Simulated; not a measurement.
## Structure relaxation of KAgF4

The calculation used DFT PBE, scalar-relativistic, plane waves, PAW. Cutoff 420 eV, Γ-centred k mesh, Gaussian smearing, no spin polarisation in the final step.

This is the end of a relaxation of cell and atoms.

```yaml
crystal:
  lattice:
    - [-3.04535, 3.04535, 5.83568]
    - [3.04535, -3.04535, 5.83568]
    - [3.04535, 3.04535, -5.83568]
  atoms:
    - { symbol: K, position: [0.25000, 0.25000, 0.00000] }
    - { symbol: K, position: [0.75000, 0.75000, 0.00000] }
    - { symbol: Ag, position: [0.50000, 0.00000, 0.50000] }
    - { symbol: Ag, position: [0.00000, 0.50000, 0.50000] }
    - { symbol: F, position: [0.77748, 0.27748, 0.82259] }
    - { symbol: F, position: [0.27748, 0.45490, 0.50000] }
    - { symbol: F, position: [0.45490, 0.95490, 0.17741] }
    - { symbol: F, position: [0.95490, 0.77748, 0.50000] }
    - { symbol: F, position: [0.72252, 0.54510, 0.50000] }
    - { symbol: F, position: [0.22252, 0.72252, 0.17741] }
    - { symbol: F, position: [0.04510, 0.22252, 0.50000] }
    - { symbol: F, position: [0.54510, 0.04510, 0.82259] }
```

Formation energies are uncorrected and refer to the elements' standard structures at the same level (F₂ as a molecule).

(1) What space group does it have?

(2) How far does it lie from the elements in energy?

(3) Is it a metal?

Results:

(1) I4/mcm (No. 140). Conventional cell: a = 6.091 Å, c = 11.671 Å. K is coordinated by 8 F at 2.77 Å; around Ag lie 4 F at 1.94 Å; F is coordinated by 1 Ag at 1.94 Å.

(2) -1.768 eV/atom.

(3) No, the gap on the 6×6×6 mesh is 1.82 eV.

The final run used a 6×6×6 mesh on its 12-atom cell and 0.02 eV smearing.

Cost: 3 runs of about 4.9 core-minutes in all, on Arm Neoverse V1 (shared hosts).